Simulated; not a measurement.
# SiO2 (P3_221): further runs

The runs below take SiO2 through relaxation of cell and atoms, with revPBE, BLYP, r2SCAN.

Program: an electronic-structure code. These are calculated values, not measurements. Logs are shortened: lines on timing, memory, paths and dates and some standing lists are left out, and cuts for length are marked.

**1. Starting point**

It takes space group P3_221 (No. 154, trigonal). Conventional cell: a = 4.917 Å, b = 4.917 Å, c = 5.432 Å, α = 90.00°, β = 90.00°, γ = 120.00°. Around Si (site symmetry 2) lie 4 O at 1.61 to 1.62 Å. Around O (site symmetry 1) lie 2 Si at 1.61 to 1.62 Å.

The cell comes from a database or a generator and needn't be the stable form of this composition.

**2. Relaxation of cell and atoms, revPBE**

input.yaml reads:

```yaml
crystal:
  lattice:
    - [4.9165578074, 0.0, 0.0]
    - [-2.4582789037, 4.2578639604, 0.0]
    - [0.0, 0.0, 5.4316252501]
  atoms:
    - { symbol: Si, position: [0.46879823, 0.0, 0.6666666667] }
    - { symbol: Si, position: [0.53120177, 0.53120177, 0.0] }
    - { symbol: Si, position: [0.0, 0.46879823, 0.3333333333] }
    - { symbol: O, position: [0.73143979, 0.14453836, 0.4521804] }
    - { symbol: O, position: [0.85546164, 0.58690143, 0.1188470667] }
    - { symbol: O, position: [0.41309857, 0.26856021, 0.7855137333] }
    - { symbol: O, position: [0.26856021, 0.41309857, 0.2144862667] }
    - { symbol: O, position: [0.58690143, 0.85546164, 0.8811529333] }
    - { symbol: O, position: [0.14453836, 0.73143979, 0.5478196] }
hamiltonian:
  xc: revpbe
  pseudopotentials: { kind: paw }
kpoints:
  mp_grid: { grid: [6, 6, 5] }
scf:
  occupations: { method: fermi_dirac, width: 0.05 }
output:
  forces: true
  stress: true
  eigenvalues: true
  write_density: true
  write_potential: true
  elf: true
  volumetric_format: npy
relax:
  f_tol: 0.01
  max_steps: 40
  cell: { stress_tol: 0.05 }
```

Potentials or basis: built-in PAW.

On the command line:

```
> dft run input.yaml --threads 4 --pin off --max-ram 11264MiB --backend cpu --events-out ev --progress --plain --runs-dir out
```

Standard output:

```text
Warning: RAYON_NUM_THREADS=4 ignored (pool sized by the plan → 4); use --threads N
Engine: dft, aarch64-unknown-linux-gnu
Pseudopotentials: kind: paw
Pseudopotential: Si, paw, valence charge 4, recommended cutoff 420 eV (normal), Si.paw
Pseudopotential: O, paw, valence charge 6, recommended cutoff 420 eV (normal), O.paw
Functional definition: revPBE
  parameter kappa = 1.245
  parameter beta = 0.06672455060314922
  exchange = pbe_x(kappa = kappa, mu = beta*pi^2/3)
  correlation = pbe_c(beta = beta)
Crystal: 9 atoms, lattice volume = 113.706 Å³
Basis set: ecut = 420 eV, 2209 PW (Γ), exchange–correlation on 72×72×80 points (8 copies of the dense FFT grid, shifted against one another)
Bands: 33, of which v1, the nominal top of the filled ones, is band 24 counted from 1 (23 counted from 0)
Symmetry: 6 space group operations
Space group: P3221 (ITA 154), of the structure as read, at distance tolerance 4.8e-5 Å
k-points: 27 of 180 (time reversal used)
Non-local potential: Si, projectors of the file, l = 0: 2, l = 1: 2, l = 2: 2
Non-local potential: O, projectors of the file, l = 0: 2, l = 1: 2, l = 2: 1
PAW form: soft (Blöchl's): semilocal exchange-correlation on the pseudo side does not see the compensation charge
PAW frozen core: Si, regenerated for the run's functional, and the local potential with it (the file was generated under x = pbe(κ = 0.804, μ = 0.2195149727645171), c = pbe(β = 0.06672455060314922))
PAW frozen core: O, regenerated for the run's functional, and the local potential with it (the file was generated under x = pbe(κ = 0.804, μ = 0.2195149727645171), c = pbe(β = 0.06672455060314922))
PAW one-centre angular grid: Si, 110 points (default); XC on 64 Gauss nodes
PAW one-centre angular grid: O, 110 points (default); XC on 64 Gauss nodes
Initial density: superposition of atomic densities (neutral atoms: chi_scale 0, normalization atom), corrected by the library's trained network
Initial wavefunctions: pseudopotential atomic-orbital guess
Functional: x = revpbe(κ = 1.245, μ = 0.2195149727645171), c = pbe(β = 0.06672455060314922)
SCF iter   1: F=—  HF=-5336.359012 eV  |F-HF|=—  |Δ(HF+E_count)|=         —  Δρ=2.62e-3  dr2=5.92e-3  ethr=1.77e-3  ⟨swp⟩=6.9  Hψ=4908  notcnv=0  defer=18
preconditioner: auto → Resta (q_TF=auto, 2.363 Å⁻¹)  ε∞=3.0  [insulator: Δε(μ)=6.158 eV  Ē_g=17.140 eV  σ=0.050 eV  W_gap=1.00  n_scr=22 (ndim 8)  ℏωp=24.1 eV  f_vac=0.112  D(μ)=0.00/eV (n_scr^D=0)  ε∞_Penn≈3.0]
SCF iter   2: F=—  HF=-5336.360748 eV  |F-HF|=—  |Δ(HF+E_count)|=   1.74e-3  Δρ=1.35e-3  dr2=9.50e-4  ethr=1.23e-5  ⟨swp⟩=2.7  Hψ=1788  notcnv=0  defer=45
SCF iter   3: F=—  HF=-5336.361476 eV  |F-HF|=—  |Δ(HF+E_count)|=   7.29e-4  Δρ=4.02e-4  dr2=1.79e-4  ethr=1.98e-6  ⟨swp⟩=2.0  Hψ=1250  notcnv=0  defer=45
SCF iter   4: F=—  HF=-5336.361575 eV  |F-HF|=—  |Δ(HF+E_count)|=   9.85e-5  Δρ=8.01e-5  dr2=8.21e-6  ethr=3.73e-7  ⟨swp⟩=2.1  Hψ=1312  notcnv=0  defer=45
SCF iter   5: F=—  HF=-5336.361569 eV  |F-HF|=—  |Δ(HF+E_count)|=   6.10e-6  Δρ=2.18e-5  dr2=5.35e-7  ethr=1.71e-8  ⟨swp⟩=2.0  Hψ=1428  notcnv=0  defer=45
SCF iter   6: F=-5336.361570 eV  HF=-5336.361570 eV  |F-HF|=7.57e-8  |Δ(HF+E_count)|=   1.18e-6  Δρ=5.30e-6  dr2=1.57e-8  ethr=2.08e-10  ⟨swp⟩=15.9  Hψ=7150  notcnv=0
SCF 1 converged in 6 iterations: F = -5336.361570 eV  dr2 = 1.57e-8
relax step   1: F+E_penalty+E_count = -5336.36156995 eV  Δ(F+E_penalty+E_count) = +0.000e0 eV  max|allowed force component| = 3.258e-1 eV/Å  Δτ_max = 0.0000 Å  P = +8.199 GPa  Ω = 113.706 Å³  (6 SCF iters, dr2 threshold 1.00e-7 eV, accepted)
Crystal: 9 atoms, lattice volume = 116.470 Å³
Basis set: ecut = 420 eV, 2305 PW (Γ), exchange–correlation on 72×72×80 points (8 copies of the dense FFT grid, shifted against one another)
Initial density: handed on by an earlier stage of this run
Initial wavefunctions: those handed on with the density
iter 1 solved again at ethr=5.26e-5 eV; its pass at ethr=3.10e-3 eV (dr2=2.53e-2 eV) is discarded
SCF iter   1: F=—  HF=-5336.452817 eV  |F-HF|=—  |Δ(HF+E_count)|=         —  Δρ=4.99e-3  dr2=2.51e-2  ethr=5.26e-5  ⟨swp⟩=2.4  Hψ=4293  notcnv=0
[... 100 lines left out ...]
relax step  10: F+E_penalty+E_count = -5336.52285738 eV  Δ(F+E_penalty+E_count) = +4.633e-4 eV  max|allowed force component| = 9.188e-4 eV/Å  Δτ_max = 0.0056 Å  P = -0.014 GPa  Ω = 124.954 Å³  energy of the carried Pulay correction = -8.260e-3 eV  (6 SCF iters, dr2 threshold 1.34e-8 eV, accepted)
iter 1 solved again at ethr=1.35e-7 eV; its pass at ethr=3.10e-3 eV (dr2=6.48e-5 eV) is discarded
SCF iter   1: F=—  HF=-5336.529907 eV  |F-HF|=—  |Δ(HF+E_count)|=         —  Δρ=1.91e-4  dr2=4.61e-6  ethr=1.35e-7  ⟨swp⟩=3.5  Hψ=7436  notcnv=0
preconditioner: auto → Resta (q_TF=auto, 2.326 Å⁻¹)  ε∞=2.9  [insulator: Δε(μ)=5.730 eV  Ē_g=16.661 eV  σ=0.050 eV  W_gap=1.00  n_scr=22 (ndim 8)  ℏωp=23.0 eV  f_vac=0.188  D(μ)=0.00/eV (n_scr^D=0)  ε∞_Penn≈2.9]
SCF iter   2: F=—  HF=-5336.530831 eV  |F-HF|=—  |Δ(HF+E_count)|=   9.24e-4  Δρ=9.27e-5  dr2=1.12e-6  ethr=9.61e-9  ⟨swp⟩=2.0  Hψ=1395  notcnv=0
SCF iter   3: F=—  HF=-5336.531129 eV  |F-HF|=—  |Δ(HF+E_count)|=   2.98e-4  Δρ=2.74e-5  dr2=9.05e-8  ethr=2.34e-9  ⟨swp⟩=2.0  Hψ=1376  notcnv=0
SCF iter   4: F=—  HF=-5336.531151 eV  |F-HF|=—  |Δ(HF+E_count)|=   2.24e-5  Δρ=1.37e-6  dr2=9.65e-10  ethr=1.88e-10  ⟨swp⟩=2.0  Hψ=1539  notcnv=0
SCF iter   5: F=-5336.531151 eV  HF=-5336.531151 eV  |F-HF|=5.64e-11  |Δ(HF+E_count)|=   2.20e-8  Δρ=2.73e-7  dr2=5.77e-11  ethr=1.00e-12  ⟨swp⟩=9.3  Hψ=5250  notcnv=0
SCF 11 converged in 5 iterations: F = -5336.531151 eV  dr2 = 5.77e-11
relax step  11: F+E_penalty+E_count = -5336.53115132 eV  Δ(F+E_penalty+E_count) = -8.294e-3 eV  max|allowed force component| = 8.564e-4 eV/Å  Δτ_max = 0.0000 Å  P = +0.030 GPa  Ω = 124.954 Å³  stress off target by 3.87e-2 GPa  SCF on the basis re-selected at this cell (its energy is not comparable with the rows above)  (5 SCF iters)
basis re-selected at this cell: Δ(F+E_penalty+E_count) = -8.294e-3 eV, ΔP = +0.044 GPa vs the last step (what re-selecting the basis moved, of the pressure what is left beyond the Pulay correction that the steps carried, after the strain that the cell walked since its last selection, with what the two solves' SCF thresholds leave and, on support functions, any second-order correction that the steps lacked; it is no measure of the basis error at this ecutwfc). This SCF's stress stands 3.87e-2 GPa from its target on what of the cell is left free (relax.cell.stress_tol is 5.00e-2 GPa) and its largest allowed force component is 8.56e-4 eV/Å (relax.f_tol is 1.00e-2 eV/Å): within both
SCF converged after 5 iterations
Free energy (F): -5336.531151 eV
Harris-Foulkes:  -5336.531151 eV  (|F-HF|=5.64e-11)
Internal energy: -5336.531151 eV  (E = F + TS)
E sigma→0 (E₀):  -5336.531151 eV
Fermi energy:    4.753153 eV
--- Per-component energies (eV) ---
  E_band       = -238.854683
  E_kinetic    = 1204.477280
  E_local      = -3138.328559  (includes V_loc(G=0)·N_el)
  E_nonlocal   = 353.423647
  E_hartree    = 1138.808133
  E_xc         = -613.673152
  E_vxc        = -710.327502  (∫ρ·V_xc dr)
  E_paw        = -2505.097542  (= ΣΔE_a)
  E_vpaw       = -225.731616  (= ΣTr[D̂ρ^β])
  E_aug_tail   = 0.015398  (compensation charges beyond the density's cutoff)
  E_ewald      = -1776.006618
  E_core_change = -0.149738  (= ΣΔE_core)
  E_smearing   = -0.000000  (= −TS)
  E_closure    = -0.000000  (closes the sum)
  Σ components = -5336.531151   (vs F -5336.531151, Δ=0.00e0)
--- Forces (eV/Å), atoms counted from 1 ---
  atom   1  Si     0.00053696     0.00000000     0.00000000
  atom   2  Si    -0.00026848    -0.00046502     0.00000000
  atom   3  Si    -0.00026848     0.00046502     0.00000000
  atom   4  O     -0.00029866     0.00081650     0.00074437
  atom   5  O     -0.00055778    -0.00066689     0.00074437
  atom   6  O      0.00085643    -0.00014960     0.00074437
  atom   7  O     -0.00055778     0.00066689    -0.00074437
  atom   8  O     -0.00029866    -0.00081650    -0.00074437
  atom   9  O      0.00085643     0.00014960    -0.00074437
  max |Σ_I F_I| component: 4.17e-17 eV/Å
--- Stress (GPa, compression-positive) ---
        0.038736       0.000000      -0.000000
        0.000000       0.038736       0.000000
       -0.000000       0.000000       0.011335
  P = ⅓ Tr σ = 0.0296 GPa (0.296 kbar)
--- Band table (eV; the first three rows and the last of 27) ---
  k-point 0: bands = ["-17.4197", "-16.0316", "-16.0316", "-15.4644", "-15.4240", "-15.4240", "-6.5059", "-6.5059", "-3.6632", "-3.4758", "-3.3607", "-3.3607", "-0.8857", "-0.8857", "-0.8635", "-0.5917", "0.2514", "0.2583", "0.2583", "0.8826", "0.8826", "1.4388", "1.4388", "1.4676", "7.5274", "10.9044", "10.9044", "11.0416", "11.0416", "11.9861", "12.9319", "13.8160", "14.5342"]
  k-point 1: bands = ["-17.3501", "-16.4439", "-15.6731", "-15.4608", "-15.4309", "-15.4200", "-7.1890", "-5.6588", "-3.7133", "-3.6325", "-3.6253", "-3.0289", "-0.9659", "-0.8015", "-0.7188", "-0.4846", "0.0814", "0.1844", "0.2503", "0.4512", "0.9337", "1.4049", "1.5299", "1.7035", "7.8940", "10.7300", "10.7659", "10.8279", "11.5399", "12.1734", "12.6034", "13.8680", "13.8924"]
  k-point 2: bands = ["-17.1481", "-16.8341", "-15.4588", "-15.4518", "-15.4407", "-15.4181", "-7.5746", "-4.7997", "-4.0861", "-3.7811", "-3.7755", "-2.7778", "-0.8749", "-0.7220", "-0.6022", "-0.2611", "-0.1359", "0.0074", "0.0373", "0.1963", "0.7475", "1.5845", "1.6747", "1.7803", "8.8171", "9.9173", "10.5735", "11.1307", "11.8251", "12.1909", "12.6851", "13.2807", "13.6239"]
  k-point 26: bands = ["-16.9290", "-16.4195", "-16.2264", "-15.4865", "-15.4602", "-15.4470", "-6.1975", "-5.6910", "-4.8146", "-3.4201", "-3.1403", "-3.1372", "-1.2750", "-0.9143", "-0.8661", "-0.1255", "-0.0727", "-0.0517", "0.6969", "0.8297", "0.9378", "1.1116", "1.1643", "1.3742", "9.9962", "11.1060", "11.3972", "11.7418", "11.8010", "11.8590", "12.2353", "12.5995", "13.1061"]
--- Relaxed structure (9 steps of the walk, 9 accepted, 2 SCFs on fresh bases) ---
  F+E_penalty+E_count = -5336.53115132 eV   max|allowed force component| = 8.564e-4 eV/Å   (the final SCF, on the basis selected at the relaxed cell)
  cell:  # Å, volume = 124.9542 Å³
    - [5.088799747086336, -3.1760994369309852e-34, 2.2134546844839622e-17]
    - [-2.544399873543168, 4.407029855748593, -1.1067273422419813e-17]
    - [2.4453401800901974e-17, -7.659852150224722e-34, 5.571723928608579]
  atoms:
    - { symbol: Si, position: [0.4839670496073509, -4.5268485484583517e-20, 0.6666666666666666] }
    - { symbol: Si, position: [0.5160329503926491, 0.5160329503926488, -7.4543993009190445e-19] }
    - { symbol: Si, position: [8.166494757893637e-17, 0.48396704960735104, 0.3333333333333333] }
    - { symbol: O, position: [0.7583654595112044, 0.17438281103224954, 0.4727542352430122] }
    - { symbol: O, position: [0.8256171889677504, 0.5839826484789545, 0.139420901909679] }
    - { symbol: O, position: [0.4160173515210454, 0.24163454048879565, 0.8060875685763456] }
    - { symbol: O, position: [0.24163454048879573, 0.4160173515210452, 0.19391243142365427] }
    - { symbol: O, position: [0.5839826484789545, 0.8256171889677503, 0.8605790980903211] }
    - { symbol: O, position: [0.17438281103224962, 0.7583654595112042, 0.5272457647569878] }
```

Wall time 39 s (4 threads of Arm Neoverse V1, shared host); peak memory 0.45 GiB.

Results:

| Property | Result |
| --- | --- |
| Free energy | -5336.5312 eV |
| Relaxed volume | 13.88 Å³/atom |
| Relaxed cell | a = 5.089 Å, b = 5.089 Å, c = 5.572 Å, α = 90.00°, β = 90.00°, γ = 120.00° |
| Space group after relaxing (to 0.05 Å) | P3_221 (No. 154) |
| Energy gained by relaxing | 18.8 meV/atom |
| Ionic steps | 11 |
| Pressure after relaxing | 0.0 GPa |
| Band gap on the k mesh | 5.73 eV, indirect (least direct gap 6.06 eV) |

Step by step:
| step | energy change (eV) | largest force (eV/Å) | volume (Å³) |
| --- | --- | --- | --- |
| 1 | 0.0000 | 0.3748 | 113.71 |
| 2 | -0.0842 | 0.1710 | 116.47 |
| 3 | -0.1110 | 0.0755 | 119.65 |
| 4 | -0.1180 | 0.0516 | 121.58 |
| 5 | -0.1175 | 0.0182 | 122.60 |
| 6 | -0.1177 | 0.0036 | 122.57 |
| 7 | -0.1644 | 0.0038 | 122.57 |
| 8 | -0.1636 | 0.0079 | 124.13 |
| 9 | -0.1618 | 0.0127 | 124.80 |
| 10 | -0.1613 | 0.0012 | 124.95 |
| 11 | -0.1696 | 0.0011 | 124.95 |

Final structure:
```
Si O
1.0
     5.08880    0.00000    0.00000
    -2.54440    4.40703    0.00000
     0.00000    0.00000    5.57172
Si O
3 6
Cartesian
  2.4628 0.0000 3.7145
  1.3130 2.2742 0.0000
  -1.2314 2.1329 1.8572
  3.4155 0.7685 2.6341
  2.7155 2.5736 0.7768
  1.5022 1.0649 4.4913
  0.1711 1.8334 1.0804
  0.8711 3.6385 4.7949
  -1.0422 3.3421 2.9377
```

Caveat: odd divisions of the mesh miss points on the zone boundary, where band edges often lie, so the gap on the mesh can be too wide; the plane-wave basis is chosen anew once the cell has moved, so the energies of steps on either side of that aren't comparable; the pressure holds a Pulay correction of +0.5 GPa for the finite cutoff; the PAW data sets come from PBE, with cores solved anew for the run's functional, which leaves a small shift of forces and pressure.

**3. Relaxation of cell and atoms, BLYP**

input.yaml: that of step 2 with these lines changed.

```diff
@@ -16,3 +16,3 @@
 hamiltonian:
-  xc: revpbe
+  xc: blyp
   pseudopotentials: { kind: paw }
@@ -26,6 +26,2 @@
   eigenvalues: true
-  write_density: true
-  write_potential: true
-  elf: true
-  volumetric_format: npy
 relax:
```

Potentials or basis: built-in PAW.

On the command line:

```
> dft run input.yaml --threads 4 --pin off --max-ram 11264MiB --backend cpu --events-out ev --progress --plain --runs-dir out
```

It took 41 s on 4 threads of Arm Neoverse V1, shared host; peak memory 0.44 GiB.

The run converged. Its results:

* Free energy: -5345.4424 eV
* Relaxed volume: 13.88 Å³/atom
* Relaxed cell: a = 5.088 Å, b = 5.088 Å, c = 5.574 Å, α = 90.00°, β = 90.00°, γ = 120.00°
* Space group after relaxing (to 0.05 Å): P3_221 (No. 154)
* Energy gained by relaxing: 16.2 meV/atom
* Ionic steps: 13
* Pressure after relaxing: 0.0 GPa
* Band gap on the k mesh: 5.60 eV, indirect (least direct gap 5.91 eV)

Step by step:
```
step  energy change (eV)  largest force (eV/Å)  volume (Å³)
   1              0.0000                0.2685       113.71
   2             -0.0601                0.1014       116.18
   3             -0.0764                0.0873       119.12
   4             -0.0809                0.0785       121.78
   5             -0.0815                0.0149       122.30
   6             -0.0816                0.0012       122.28
   7             -0.1397                0.0012       122.28
   8             -0.1372                0.0092       123.91
   9             -0.1344                0.0120       124.65
  10             -0.1343                0.0029       124.72
  11             -0.1453                0.0029       124.72
  12             -0.1444                0.0006       124.95
  13             -0.1454                0.0006       124.95
```

Final structure:
```cif
data_structure
_symmetry_space_group_name_H-M 'P 1'
_symmetry_Int_Tables_number 1
_cell_length_a 5.0877
_cell_length_b 5.0877
_cell_length_c 5.5736
_cell_angle_alpha 90.000
_cell_angle_beta 90.000
_cell_angle_gamma 120.000
_cell_volume 124.95
loop_
_atom_site_label
_atom_site_type_symbol
_atom_site_fract_x
_atom_site_fract_y
_atom_site_fract_z
_atom_site_occupancy
Si1 Si 0.48523 0.00000 0.66667 1
Si2 Si 0.51477 0.51477 0.00000 1
Si3 Si 0.00000 0.48523 0.33333 1
O1 O 0.76087 0.17814 0.47541 1
O2 O 0.82186 0.58273 0.14207 1
O3 O 0.41727 0.23913 0.80874 1
O4 O 0.23913 0.41727 0.19126 1
O5 O 0.58273 0.82186 0.85793 1
O6 O 0.17814 0.76087 0.52459 1
```

Levels at points of the mesh, in eV from the valence-band top:
```csv
k point,band 21,band 22,band 23,band 24,band 25,band 26,band 27,band 28
"(0.00, 0.00, 0.00)",-0.91,-0.38,-0.38,-0.31,5.60,9.02,9.02,9.18
"(0.00, -0.50, 0.00)",-1.05,-0.86,-0.29,0.00,7.69,8.47,9.47,9.58
```

Caveat: odd divisions of the mesh miss points on the zone boundary, where band edges often lie, so the gap on the mesh can be too wide; the plane-wave basis is chosen anew once the cell has moved, so the energies of steps on either side of that aren't comparable; the pressure holds a Pulay correction of +0.7 GPa for the finite cutoff; the PAW data sets come from PBE, with cores solved anew for the run's functional, which leaves a small shift of forces and pressure. A k mesh can miss the band edges.

[end of part 1 of 2]
